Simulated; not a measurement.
The system is MnAu.

```
Au Mn
1.0
     3.18872    0.00000    0.00000
     0.00000    3.18872    0.00000
     0.00000    0.00000    3.30986
Au Mn
1 1
Direct
  0.00000 0.00000 0.00000
  0.50000 0.50000 0.50000
```

The cell comes from a database or a generator and needn't be the stable form of this composition.

Base run:

| Property | Result |
| --- | --- |
| Program | unnamed code |
| Functional | r2SCAN |
| Potentials or basis | all-electron LAPW, scalar-relativistic |
| Cutoff | 248 eV (chosen from the basis error) |
| Basis error allowed | 0.001 eV/atom |
| k mesh | 6 × 6 × 6 |
| Occupations | fermi-dirac, width 0.05 eV |
| Spin | collinear spin, ferromagnetic start |
| Starting moments | [0.0, 4.0] μB |
| Hubbard terms | Au d U = 8 eV, Mn d U = 8 eV |

Its results: band gap on the k mesh none (metal or under the smearing width); pressure 15.0 GPa; net moment 4.91 μB per cell; site moments Au +0.01; Mn +4.79 μB.

Question: The run is repeated on the same cell with these changes: hubbard terms from Au d U = 8 eV, Mn d U = 8 eV to Au d U = 2 eV, Mn d U = 2 eV. What comes out?

Answer: Band gap on the k mesh none (metal or under the smearing width); pressure 3.7 GPa; net moment 4.57 μB per cell; site moments Au +0.02; Mn +4.50 μB.

Caveats: the k mesh is thin for a metal, which can move the energy by tens of meV per atom; the magnetic state may not be the lowest; U is the effective U less J, on atomic orbitals that reach past the spheres; the U is typed as a test and isn't derived for this compound.

Of two timed runs behind this (r2SCAN+U single point; inputs of 2 atoms), the shorter took 30 s of wall time and the longer 31 s, on 2 threads of Arm Neoverse V2. Launch command: `dft run input.yaml --threads 2 --pin off --max-ram 6144MiB --backend cpu --events-out ev --progress --plain --runs-dir out`. The hosts were shared with other jobs. The program was a development build.
